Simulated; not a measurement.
The system is Nb2O5.

```
Nb O
1.0
     6.50374   -1.92941    0.00000
     6.50374    1.92941    0.00000
    -0.05884    0.00000    4.01819
Nb O
2 5
Cartesian
  1.9019 0.0000 0.2735
  11.0468 0.0000 3.7447
  4.0375 0.0000 3.9964
  8.9111 0.0000 0.0218
  0.0000 0.0000 0.0000
  1.9083 0.0000 2.0719
  11.0404 0.0000 1.9463
```

The cell comes from a database or a generator and needn't be the stable form of this composition.

| Quantity | Value |
| --- | --- |
| Program | unnamed code |
| Task | relaxation of cell and atoms |
| Functional | BLYP |
| Potentials or basis | built-in PAW |
| Cutoff | 420 eV (not typed: the program's choice for these potentials) |
| k mesh | 7 × 7 × 7 |
| Occupations | fermi-dirac, width 0.05 eV |
| Spin | no spin polarisation |

At the start: volume 14.41 Å³/atom.

**Question.** How do energy, volume and symmetry change on relaxing?

**Answer.** It ends after 10 steps and the volume is 14.71 Å³/atom (+2.1 %); space group C2/m (No. 12, to 0.05 Å).

The path:
| step | energy change (eV) | largest force (eV/Å) | volume (Å³) |
| --- | --- | --- | --- |
| 1 | 0.0000 | 0.2489 | 100.84 |
| 2 | -0.0133 | 0.1892 | 102.86 |
| 3 | -0.0156 | 0.1125 | 102.68 |
| 4 | -0.0167 | 0.0432 | 102.63 |
| 5 | -0.0160 | 0.0179 | 102.90 |
| 6 | -0.0162 | 0.0131 | 102.87 |
| 7 | -0.0163 | 0.0050 | 102.84 |
| 8 | -0.0263 | 0.0055 | 102.84 |
| 9 | -0.0257 | 0.0056 | 102.99 |
| 10 | -0.0264 | 0.0055 | 102.99 |

Final structure:
```yaml
crystal:
  lattice:
    - [6.55844, -1.93511, 0.01679]
    - [6.55844, 1.93511, 0.01679]
    - [-0.04896, 0.00000, 4.05743]
  atoms:
    - { symbol: Nb, position: [0.14553, 0.14553, 0.06574] }
    - { symbol: Nb, position: [0.85447, 0.85447, 0.93426] }
    - { symbol: O, position: [0.31547, 0.31547, 0.99650] }
    - { symbol: O, position: [0.68453, 0.68453, 0.00350] }
    - { symbol: O, position: [0.00000, 0.00000, 0.00000] }
    - { symbol: O, position: [0.14680, 0.14680, 0.50649] }
    - { symbol: O, position: [0.85320, 0.85320, 0.49351] }
```

Caveat: the plane-wave basis is chosen anew once the cell has moved, so the energies of steps on either side of that aren't comparable; the pressure holds a Pulay correction of +0.7 GPa for the finite cutoff; the PAW data sets come from PBE, with cores solved anew for the run's functional, which leaves a small shift of forces and pressure.

Time and hardware: the BLYP cell relaxation behind this (7 atoms in its input) took 56 s of wall time on 4 threads of Arm Neoverse V2, with a peak memory of 0.62 GiB. Launch command: `dft run input.yaml --threads 4 --pin off --max-ram 11264MiB --backend cpu --events-out ev --progress --plain --runs-dir out`. The host was shared with other jobs. The program was a development build.
